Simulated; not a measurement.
# Stress against strain in InSb

```
CELL_PARAMETERS angstrom
0.00000 3.23910 3.23910
3.23910 0.00000 3.23910
3.23910 3.23910 0.00000
ATOMIC_POSITIONS crystal
In 0.00000 0.00000 0.00000
Sb 0.75000 0.75000 0.75000
```

Atom numbers follow the list: In1, Sb2.

The cell is COD entry 9008853, as deposited and not checked against the literature; nothing was relaxed.

No spin–orbit coupling, which matters for the heavy atoms here.

The calculation used an electronic-structure code, DFT, PBE, all-electron LAPW, scalar-relativistic.

Numerical set-up: a Γ-centred 10×10×10 k mesh, Fermi–Dirac smearing of 0.03 eV, basis error target 0.25 meV/atom, no spin polarisation.

The strain is applied along the Cartesian axes of the cell as listed (the other components stay zero). Fractional coordinates are held (clamped ions).

σ is the change of stress from the unstrained cell, whose pressure is 3.15 GPa (positive in compression); in σ tension is positive, so slopes are stress–strain coefficients at that pressure. In a metal the k mesh adds noise.

Only quantities that a quadratic follows smoothly over the whole series are listed; rougher ones are left out.

```csv
εzz,σzz (GPa),σxx (GPa)
-0.0300,-2.12,-1.43
-0.0200,-1.40,-0.92
-0.0100,-0.69,-0.45
0.0000,0.00,0.00
0.0100,0.67,0.42
0.0300,1.98,1.16
```

(1) Fit the series and read off the stiffness at zero strain.

(2) One run, at εzz = 0.0200, is withheld. Predict its row.

## Answers

(1) Least-squares fits y = p0 + p1 x + p2 x² to the rows give σzz (GPa): p1 = 68.3, p2 = -76; σxx (GPa): p1 = 43.2, p2 = -150. So C11 = 68 GPa and C12 = 43 GPa, which gives B = (C11 + 2 C12)/3 = 51 GPa.

(2) The fits give 1.33, 0.80; the run gave 1.33, 0.80.

Time and hardware: 7 timed runs behind this (inputs of 2 atoms) needed 33 to 39 s of wall time each (median 34 s), on one thread of Intel Xeon 6975P-C (Granite Rapids) or Intel Xeon Platinum 8488C (Sapphire Rapids). Launch command of the longest: `dft run input.yaml --threads 1 --pin off --max-ram 3072MiB --backend cpu --events-out ev --progress --plain --runs-dir out`. The hosts were shared, so the times are rough. The program was a development build.
